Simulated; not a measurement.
**Li6TeO6 — ¹⁷O NMR of the central transition**

Cell: a computed structure from the Materials Project (it need not be an observed phase), taken as it stands.

```cif
data_Li6TeO6
_symmetry_space_group_name_H-M 'R-3:H'
_symmetry_Int_Tables_number 148
_cell_length_a 5.8195
_cell_length_b 5.8195
_cell_length_c 13.7140
_cell_angle_alpha 90.000
_cell_angle_beta 90.000
_cell_angle_gamma 120.000
loop_
_atom_site_label
_atom_site_type_symbol
_atom_site_symmetry_multiplicity
_atom_site_Wyckoff_symbol
_atom_site_fract_x
_atom_site_fract_y
_atom_site_fract_z
Li Li 18 f 0.2801 0.9221 0.4369
Te Te 3 a 0.0000 0.0000 0.0000
O O 18 f 0.3128 0.9311 0.5841
```

One atom of each set is listed; the run and its k-mesh use a cell of 13 atoms with edges of 5.67, 5.67, 5.67 Å.

Level of theory: DFT, PBE, plane waves and PAW (field gradients read without the response of the frozen cores, which leaves them typically 4 to 6 % off), scalar-relativistic, 420 eV cutoff, Γ-centred 5×5×5 k-points, Fermi–Dirac smearing 0.02 eV.

¹⁷O has I = 5/2 and Q = -25.58 mb (Pyykkö 2018); at 7.05 T its Larmor frequency is ν₀ = 40.7 MHz. Only the quadrupole interaction is simulated: positions count from each site's isotropic chemical shift, and J coupling is left out, as are shift anisotropy and dipolar coupling, which fast spinning averages.

Simulated pattern of one O site (fast magic-angle spinning, Gaussian broadening 0.7 kHz):

(offset (kHz), height): (-18.73, 0), (-17.95, 4), (-17.17, 8), (-16.39, 8), (-15.61, 8), (-14.83, 9), (-14.06, 9), (-13.28, 9), (-12.50, 19), (-11.72, 52), (-10.94, 82), (-10.16, 86), (-9.38, 65), (-8.60, 59), (-7.82, 56), (-7.04, 56), (-6.26, 58), (-5.48, 63), (-4.70, 73), (-3.92, 100), (-3.14, 96), (-2.36, 70), (-1.58, 25), (-0.80, 0)

Q: Which |C_Q| and η does the pattern imply?

A: The pattern spans 16.3 kHz before broadening and its centre of gravity is at -7.25 kHz, which fixes P_Q; the places of the horns and steps fix η. That gives P_Q = 7.02 MHz, |C_Q| = 6.98 MHz and η = 0.18. The sign of C_Q can't be read from the pattern.

At O V_zz points along its one bond to Te (within 1°).

Without spin–orbit coupling the gradients at and beside Te can be off by some per cent, at some sites by more.

Run time: the run behind this (13 atoms in its input) took 13 s on one thread of Arm Neoverse V2. Launch command: `dft run input.yaml --threads 1 --pin off --max-ram 2560MiB --backend cpu --events-out ev --progress --plain --runs-dir out`. The host was shared with other jobs. The program was a development build.
